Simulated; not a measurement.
## AgBiSe$_{2}$: one input, then a changed one

The cell is COD entry 9011022, as deposited and not checked against the literature; nothing was relaxed.

First run: DFT, PBE, all-electron PAW with datasets made for the crystal, scalar-relativistic.

Command: `dft run input.yaml --threads 1 --pin off --max-ram 3072MiB --backend cpu --events-out ev --progress --plain --runs-dir out` The run took about 40 s on 1 thread of a shared machine.

```yaml
crystal:
  lattice:
    - [2.0823164642, 1.2022259711, 6.5975050378]
    - [-2.0823164642, 1.2022259711, 6.5975050378]
    - [0.0, -2.4044519423, 6.5975050378]
  atoms:
    - { symbol: Ag, position: [0.0, 0.0, 0.0] }
    - { symbol: Bi, position: [0.5, 0.5, 0.5] }
    - { symbol: Se, position: [0.74, 0.74, 0.74] }
    - { symbol: Se, position: [0.26, 0.26, 0.26] }
kpoints:
  mp_grid: { grid: [7, 7, 7] }
  band_path:
    path:
      - [0.0, 0.0, 0.0]
      - [0.5, 0.5, 0.5]
      - [0.8111961944, 0.1888038056, 0.5]
      - [0.5, -0.1888038056, 0.1888038056]
      - [0.5, 0.0, 0.0]
      - [0.0, 0.0, 0.0]
      - [0.3444019028, -0.3444019028, 0.0]
      - [0.6555980972, 0.0, 0.3444019028]
      - [0.5, 0.0, 0.5]
    npoints: 8
scf:
  occupations: { method: fermi_dirac, width: 0.02 }
hamiltonian:
  xc: pbe
  pseudopotentials: { kind: all_electron, datasets: crystal }
output:
  forces: true
  stress: true
  eigenvalues: true
  efg: { contact_densities: true }
```

Result: converged; pressure 0.41 GPa; largest force 0.655 eV/Å; gap on the k mesh 0.39 eV (the mesh can miss the band edges); 11 SCF iterations.

Spin–orbit coupling is left out, though it moves levels of the heavy atoms by tenths of an eV or more.

The input is then changed:

```diff
@@ -9,6 +9,7 @@
     - { symbol: Se, position: [0.74, 0.74, 0.74] }
     - { symbol: Se, position: [0.26, 0.26, 0.26] }
+  symmetry: { detect: false }
 kpoints:
-  mp_grid: { grid: [7, 7, 7] }
+  mp_grid: { grid: [4, 4, 4] }
   band_path:
     path:
@@ -25,4 +26,5 @@
 scf:
   occupations: { method: fermi_dirac, width: 0.02 }
+  lower_state_search: full
 hamiltonian:
   xc: pbe
```

(1) What does the second run give?

## Answers

(1) It converged; pressure 0.48 GPa; largest force 0.619 eV/Å; gap on the k mesh 0.27 eV; 11 SCF iterations.
